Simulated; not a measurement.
Runs of the program on CdTe. It takes space group P6_3mc (No. 186, hexagonal). Conventional cell: a = 4.633 Å, b = 4.633 Å, c = 7.602 Å, α = 90.00°, β = 90.00°, γ = 120.00°. Te (site symmetry 3m) is surrounded by 4 Cd at 2.84 to 2.85 Å. Around Cd (site symmetry 3m) lie 4 Te at 2.84 to 2.85 Å. Measurements of this composition are mostly on another form, of space group No. 216.

```csv
potentials or basis,cutoff (eV),basis error allowed,gap on the mesh (eV),pressure (GPa),largest force (eV/Å)
"all-electron LAPW, inner shells corrected to Dirac's equation",227,0.002 eV/atom,0.59,-1.2,0.01
"all-electron LAPW, non-relativistic",226,0.002 eV/atom,(a),0.3,-
all-electron PAW datasets made for the crystal,240,-,0.59,-1.3,0.01
"all-electron LAPW, scalar-relativistic",227,0.002 eV/atom,0.59,-1.3,0.01
```

Alike in all rows: task band structure; level PBEsol; no spin polarisation; cell as given; k mesh 7 × 7 × 4; smearing fermi-dirac 0.05 eV.

Q: Fill in the values left out.

A: (a) 1.73.

Caveats: spin-orbit coupling is left out, which moves the levels of the heavy elements; relativity is left out, which matters for the heavier elements (some runs).

A k mesh can miss the band edges, and the runs leave out spin-orbit coupling on Cd, Te.

The runs don't all hold the same shells in valence.

Time and hardware: 4 timed runs behind this (PBEsol band structure; inputs of 4 atoms) took 69 to 81 s of wall time each, on 2 threads of Intel Xeon at 2.5 GHz (Skylake/Cascade Lake). Launch command: `dft run input.yaml --threads 2 --pin off --max-ram 8192MiB --backend cpu --events-out ev --progress --plain --runs-dir out`. The hosts were shared, and the program was a development build.
